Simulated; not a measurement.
Input, command and steps of a relaxation.

```yaml
crystal:
  lattice:
    - [-0.3936892594, 4.1099335221, -5.1421354328]
    - [0.3936697728, 4.109910594, 5.1421187233]
    - [5.8130837429, -1.74371e-05, 0.51345972]
  atoms:
    - { symbol: Ti, position: [0.937287851, 0.3108570831, 0.7130301366] }
    - { symbol: Si, position: [0.4706390352, 0.7775229194, 0.6216358222] }
    - { symbol: Ti, position: [0.0837241664, 0.7527408359, 0.3403874621] }
    - { symbol: Ti, position: [0.4954205923, 0.164444573, 0.3403847811] }
    - { symbol: Ti, position: [0.8790278529, 0.7864451628, 0.8454499186] }
    - { symbol: Ti, position: [0.4617138554, 0.3691275176, 0.8454552096] }
    - { symbol: Si, position: [0.1069429332, 0.1412208936, 0.1020149685] }
    - { symbol: Ti, position: [0.5586986681, 0.6894564059, 0.134144872] }
    - { symbol: Si, position: [0.7102424776, 0.5379134036, 0.5086802657] }
    - { symbol: Ti, position: [0.178820005, 0.0693278909, 0.5868238574] }
    - { symbol: Si, position: [0.2734372737, 0.443249802, 0.4147251883] }
    - { symbol: Si, position: [0.8049116178, 0.9747371714, 0.4147187289] }
    - { symbol: Si, position: [0.1810086162, 0.5644298283, 0.9735083953] }
    - { symbol: Si, position: [0.6837400269, 0.0671488793, 0.9735482307] }
    - { symbol: Ti, position: [0.8572383407, 0.3909263245, 0.1958374384] }
    - { symbol: Si, position: [0.3107439777, 0.9374180949, 0.9857016854] }
  symmetry: { detect: false }
basis:
  ecutwfc: 420
kpoints:
  mp_grid: { grid: [3, 3, 4] }
hamiltonian:
  xc: pbe
scf:
  occupations: { method: gaussian, width: 0.1 }
  lower_state_search: "off"
output:
  forces: true
  stress: true
  eigenvalues: true
relax:
  adjacent_minimum: "off"
  f_tol: 0.04
  max_steps: 25
  cell: { stress_tol: 0.3 }
```

```bash
dft run input.yaml --threads 4 --pin off --max-ram 9216MiB --backend cpu --events-out ev --progress --plain --runs-dir out
```

Method: DFT PBE, scalar-relativistic, plane waves, PAW.

Of 5 frames 4 are shown, positions in Å and forces in eV/Å; the SCF threshold varies from step to step. Steps run on the plane waves of an earlier cell, with a Pulay correction in the pressure. The basis is chosen afresh for the last frame, the zero of the energies, and at times for earlier ones too; energy and pressure can step there, also at an unchanged geometry. Where two frames share a geometry here, they differ by under 2 meV/atom and 0.3 GPa.

```xyz
16
Lattice="-0.3937 4.1099 -5.1421 0.3937 4.1099 5.1421 5.8131 0.0000 0.5135" Properties=species:S:1:pos:R:3:forces:R:3 pbc="T T T" step=1 free_energy_over_end_meV_per_atom=1.85 pressure_GPa=-0.09
Ti    3.8983    5.1298   -2.8551    0.0238    0.0001    0.0348
Si    3.7344    5.1298    1.8972   -0.0458    0.0000    0.1553
Ti    2.2421    3.4378    3.6149   -0.1442    0.0375   -0.0561
Ti    1.8484    2.7120   -1.5272   -0.1439   -0.0380   -0.0560
Ti    4.8782    6.8450   -0.0420    0.0183    0.0892    0.0233
Ti    4.8782    3.4147   -0.0420    0.0183   -0.0893    0.0231
Si    0.6065    1.0199    0.2286    0.1647    0.0000    0.0599
Ti    0.8313    5.1298    0.7412    0.0147    0.0000    0.1018
Si    2.8891    5.1298   -0.6250    0.0066    0.0000   -0.0841
Ti    3.3681    1.0199   -0.2617   -0.0546    0.0006    0.1778
Si    2.4777    2.9455    1.0861    0.0774   -0.0806    0.0773
Si    2.4776    7.3142    1.0862    0.0777    0.0802    0.0769
Si    5.8100    3.0637    2.4715   -0.0061    0.0213    0.0019
Si    5.4166    3.0861   -2.6707   -0.0068   -0.0214    0.0019
Ti    0.9548    5.1299   -2.2973   -0.0033    0.0002   -0.3455
Si    5.9767    5.1298    3.7285    0.0033    0.0001   -0.1924
16
Lattice="-0.4023 4.0971 -5.1503 0.4023 4.0971 5.1503 5.8250 0.0000 0.5231" Properties=species:S:1:pos:R:3:forces:R:3 pbc="T T T" step=2 free_energy_over_end_meV_per_atom=0.24 pressure_GPa=0.02
Ti    3.9113    5.1138   -2.8539   -0.0316    0.0000    0.0111
Si    3.7323    5.1138    1.9301   -0.0066    0.0001    0.0501
Ti    2.2276    3.4317    3.6257    0.0074   -0.0094   -0.0102
Ti    1.8254    2.6988   -1.5246    0.0074    0.0094   -0.0102
Ti    4.8901    6.8358   -0.0275    0.0066   -0.0206   -0.0067
Ti    4.8901    3.3917   -0.0275    0.0066    0.0207   -0.0067
Si    0.6187    1.0167    0.2205    0.0406    0.0000    0.0288
Ti    0.8421    5.1138    0.7490    0.0288    0.0000   -0.0004
Si    2.8934    5.1138   -0.6305   -0.0864    0.0000   -0.0577
Ti    3.3680    1.0167   -0.2428   -0.0197    0.0000    0.0153
Si    2.4923    2.9329    1.1036    0.0614    0.0210    0.0065
Si    2.4923    7.2947    1.1036    0.0615   -0.0212    0.0064
Si    5.8263    3.0540    2.4809    0.0092    0.0082    0.0010
Si    5.4241    3.0766   -2.6694    0.0088   -0.0082    0.0011
Ti    0.9751    5.1138   -2.3547   -0.0068    0.0000    0.0124
Si    5.9866    5.1138    3.7376   -0.0871    0.0000   -0.0408
16
Lattice="-0.4025 4.0992 -5.1492 0.4025 4.0992 5.1492 5.8242 0.0000 0.5232" Properties=species:S:1:pos:R:3:forces:R:3 pbc="T T T" step=3 free_energy_over_end_meV_per_atom=0.06 pressure_GPa=0.03
Ti    3.9099    5.1165   -2.8532   -0.0050    0.0000    0.0100
Si    3.7308    5.1165    1.9412    0.0128    0.0000    0.0058
Ti    2.2242    3.4332    3.6260    0.0019   -0.0132   -0.0019
Ti    1.8218    2.7006   -1.5232    0.0019    0.0132   -0.0019
Ti    4.8913    6.8321   -0.0307   -0.0203    0.0067    0.0069
Ti    4.8913    3.4009   -0.0307   -0.0204   -0.0067    0.0070
Si    0.6215    1.0173    0.2194    0.0109    0.0000   -0.0015
Ti    0.8450    5.1165    0.7516   -0.0067    0.0000    0.0052
Si    2.8841    5.1165   -0.6362   -0.0164    0.0000   -0.0184
Ti    3.3634    1.0173   -0.2378   -0.0012    0.0000   -0.0120
Si    2.5019    2.9385    1.1066    0.0214    0.0179    0.0056
Si    2.5019    7.2945    1.1066    0.0215   -0.0179    0.0056
Si    5.8269    3.0561    2.4780    0.0195   -0.0038   -0.0112
Si    5.4245    3.0777   -2.6713    0.0193    0.0037   -0.0111
Ti    0.9729    5.1165   -2.3603    0.0045    0.0000    0.0113
Si    5.9764    5.1165    3.7356   -0.0436    0.0000    0.0008
16
Lattice="-0.4013 4.1008 -5.1467 0.4013 4.1008 5.1467 5.8283 0.0000 0.5213" Properties=species:S:1:pos:R:3:forces:R:3 pbc="T T T" step=5 free_energy_over_end_meV_per_atom=0.00 pressure_GPa=-0.02
Ti    3.9159    5.1185   -2.8515   -0.0065    0.0000   -0.0006
Si    3.7378    5.1185    1.9451    0.0062    0.0000    0.0003
Ti    2.2217    3.4335    3.6250   -0.0070   -0.0018    0.0037
Ti    1.8204    2.7027   -1.5216   -0.0070    0.0018    0.0036
Ti    4.8905    6.8347   -0.0334    0.0081   -0.0037    0.0010
Ti    4.8905    3.4023   -0.0334    0.0081    0.0037    0.0010
Si    0.6237    1.0177    0.2171   -0.0052    0.0000   -0.0034
Ti    0.8444    5.1185    0.7507   -0.0224    0.0000    0.0017
Si    2.8815    5.1185   -0.6391    0.0144    0.0000    0.0049
Ti    3.3616    1.0177   -0.2364   -0.0026    0.0000   -0.0105
Si    2.5103    2.9440    1.1081   -0.0020    0.0055    0.0033
Si    2.5103    7.2930    1.1081   -0.0019   -0.0055    0.0033
Si    5.8358    3.0561    2.4718    0.0152   -0.0155   -0.0137
Si    5.4346    3.0801   -2.6749    0.0151    0.0154   -0.0136
Ti    0.9758    5.1185   -2.3624   -0.0027    0.0000    0.0060
Si    5.9702    5.1185    3.7309   -0.0098    0.0000    0.0128
```

The run took 98 s on 4 threads of Intel(R) Xeon(R) Processor @ 2.50GHz (Skylake/Cascade Lake) (shared host), peak memory 0.91 GiB.

The k mesh is coarse.